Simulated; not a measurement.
# Te2Pd (Merenskyite): the effect of screening

Crystal: Te2Pd (Merenskyite).

```
CELL_PARAMETERS angstrom
4.03650 0.00000 0.00000
-2.01825 3.49571 0.00000
0.00000 0.00000 5.12620
ATOMIC_POSITIONS crystal
Te 0.66667 0.33333 0.75000
Te 0.33333 0.66667 0.25000
Pd 0.00000 0.00000 0.00000
```

Alike in all runs:

* Program: an electronic-structure code
* Task: single point
* Functional: HSE06 form with a typed share of exact exchange
* Potentials or basis: built-in PAW
* Cutoff: 420 eV (not typed: the program's choice for these potentials)
* k mesh: 4 × 4 × 3
* Occupations: fermi-dirac, width 0.05 eV
* Spin: no spin polarisation
* Screening (1/Å): 0.6
* Share of exact exchange: 0.25

Question: One run gave: pressure 5.3 GPa; largest force 0.53 eV/Å. Which screening did it use?
A. 0.6
B. 0.1
C. 0.3
D. 0.2
E. 0.4

Answer: A.

| screening | pressure (GPa) | largest force (eV/Å) |
| --- | --- | --- |
| 0.1 | 3.6 | 0.33 |
| 0.15 | 3.7 | 0.35 |
| 0.2 | 3.8 | 0.37 |
| 0.3 | 4.2 | 0.42 |
| 0.4 | 4.6 | 0.46 |
| 0.6 | 5.3 | 0.53 |

Caveats: all runs use coarse meshes; the cell's inner coordinates are idealised or old, which leaves forces on the atoms; the PAW data sets come from PBE, with cores solved anew for the run's functional, which leaves a small shift of forces and pressure; the thresholds are loose for stress.

Cost: 6 timed runs behind this (inputs of 3 atoms) needed 10 to 14 s of wall time each (median 11 s), on 2 threads of Intel Xeon 6975P-C (Granite Rapids). Launch command: `dft run input.yaml --threads 2 --pin off --max-ram 5632MiB --backend cpu --events-out ev --progress --plain --runs-dir out`. The hosts were shared, so the times are rough. The program was a development build.
